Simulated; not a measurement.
**TlI under changes of volume**

One of the cells (36.991 Å³/atom); the others are scaled copies at fixed shape and fractional positions:

```
Tl I
1.0
     4.19800    0.00000    0.00000
     0.00000    4.19800    0.00000
     0.00000    0.00000    4.19800
Tl I
1 1
Direct
  0.00000 0.00000 0.00000
  0.50000 0.50000 0.50000
```

| Item | Value |
| --- | --- |
| Program | unnamed code |
| Functional | LDA |
| Potentials or basis | all-electron LAPW, scalar-relativistic |
| Cutoff | 128 eV (chosen from the basis error) |
| Basis error allowed | 0.001 eV/atom |
| k mesh | 6 × 6 × 6 |
| Occupations | fermi-dirac, width 0.05 eV |
| Spin | no spin polarisation |

```csv
volume (Å³/atom),energy over the lowest point (meV/atom),pressure (GPa),gap on the mesh (eV)
34.772,0.00,-0.9,1.24
35.511,5.29,-1.4,1.32
36.251,?,?,?
36.991,21.61,-2.1,1.47
37.731,32.18,-2.4,1.53
38.471,44.06,-2.7,1.59
39.211,57.09,-2.9,1.65
```

Question: What does the run at 36.251 Å³/atom give?

Answer: Energy over the lowest point 12.58 meV/atom; pressure -1.8 GPa; gap on the mesh 1.40 eV.

Worked out: A Birch-Murnaghan fit of order 3 (a polynomial in V^(-2/3)) to the other rows has no minimum within the range. It gives 12.58 meV/atom at 36.251 Å³/atom, against the run's 12.58, and -dE/dV = -1.8 GPa, against -1.8. A parabola through the other rows of the gap, of slope 3.57 eV per unit of ln V there, gives 1.40 eV, against the run's 1.40.

Energies are extrapolated to zero smearing.

Caveats: spin-orbit coupling is left out, which as a rule narrows the gap of such compounds by several tenths of an eV.

A mesh can miss the band edges.

Time and hardware: 7 timed runs behind this (LDA single point; inputs of 2 atoms) took 3.9 to 4.2 s of wall time each (median 4 s), on one thread of Intel Xeon Platinum 8488C (Sapphire Rapids). Launch command: `dft run input.yaml --threads 1 --pin off --max-ram 3072MiB --backend cpu --events-out ev --progress --plain --runs-dir out`. The hosts were shared, and the program was a development build.
